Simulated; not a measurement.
# AlGaN2 (P-4m2), a vibration from a frozen displacement

These are results of DFT PBE, scalar-relativistic, plane waves, PAW, not measurements. The runs took a 420 eV cutoff, a Γ-centred 10×10×6 mesh and Gaussian smearing (0.05 eV). No spin polarisation. Energies are free energies at this smearing, counted from the undisturbed cell; pressure is positive in compression.

The undisturbed cell (as given, not relaxed at this level; it stands at 5.1 GPa, and it needn't be the usual structure):

```
CELL_PARAMETERS angstrom
3.14088 0.00000 0.00000
0.00000 3.14088 0.00000
0.00000 0.00000 4.42384
ATOMIC_POSITIONS crystal
Al 0.50000 0.50000 0.50000
Ga 0.00000 0.00000 0.00000
N 0.50000 0.00000 0.73826
N 0.00000 0.50000 0.26174
```

Every Ga atom is moved by x along the Cartesian unit vector (0.000, 1.000, 0.000); the cell and all other atoms stay fixed. The cell's volume is 43.64 Å³; the moved atoms weigh 69.723 u together and the others 54.996 u. Some rows repeat others by symmetry and weren't run.

```
  x (Å)  ΔE (meV/cell) total force on the moved atoms along the move (eV/Å) pressure (GPa)
-0.3000         633.41                                                4.4785         10.5183
-0.2625         478.03                                                3.8155          9.2080
-0.2250         346.75                                                3.1925          8.0881
-0.1875         238.15                                                2.6047          7.1522
-0.1500         151.02                                                2.0468          6.3945
-0.1125          84.34                                                1.5134          5.8102
-0.0750          37.29                                                0.9985          5.3956
-0.0375           9.29                                                0.4961          5.1479
 0.0000           0.00                                                0.0000          5.0655
 0.0375           9.29                                               -0.4961          5.1479
 0.0750          37.29                                               -0.9985          5.3956
 0.1125          84.34                                               -1.5134          5.8102
 0.1500         151.02                                               -2.0468          6.3945
 0.1875         238.15                                               -2.6047          7.1522
 0.2250         346.75                                               -3.1925          8.0881
 0.2625         478.03                                               -3.8155          9.2080
 0.3000         633.41                                               -4.4785         10.5183
```

Problem. What frequency belongs to this motion?

Solution. The force constant is k = −dF/dx = 13.229 eV/Å², from the parabola through x = -0.0375, 0 and 0.0375. In every cell the moved atoms swing against the rest, so the mass is μ = m₁m₂/(m₁ + m₂) = 30.745 u, and ν̃ = 521.5 cm⁻¹ × √(|k|/μ) = 342 cm⁻¹, at this cell's pressure of 5.1 GPa. The pattern needn't be a normal mode: ν̃² is then a weighted mean of the squared nonzero frequencies at the zone centre of this cell, taken without macroscopic field, so it lies between the lowest and the highest of them.

Problem. How far does the harmonic law reach?

Solution. At x = -0.300 Å, kx²/2 = 595.32 meV against the computed 633.41 meV (+6.4 %): the well is still close to harmonic there.

Problem. The pressure changes with x². What does that say about the frequency under compression?

Solution. With E = k(V)x²/2, k ∝ V^(−2γ) and x scaling with the cell as V^(1/3), P − P0 = −∂E/∂V = (2γ − 2/3) ΔE/V. At x = 0.0750 Å, V(P − P0) = 43.64 × 0.33010 / 160.2 eV = 89.92 meV and ΔE = 37.29 meV, so γ = 1/3 + V(P − P0)/(2ΔE) = 1.54. This is the Grüneisen parameter of the motion under uniform scaling of the cell: shrinking the cell evenly by 1 % in volume raises the frequency by about 1.54 %.

Cost: 9 runs of about 1.8 core-minutes in all, on Arm Neoverse V2 (shared hosts).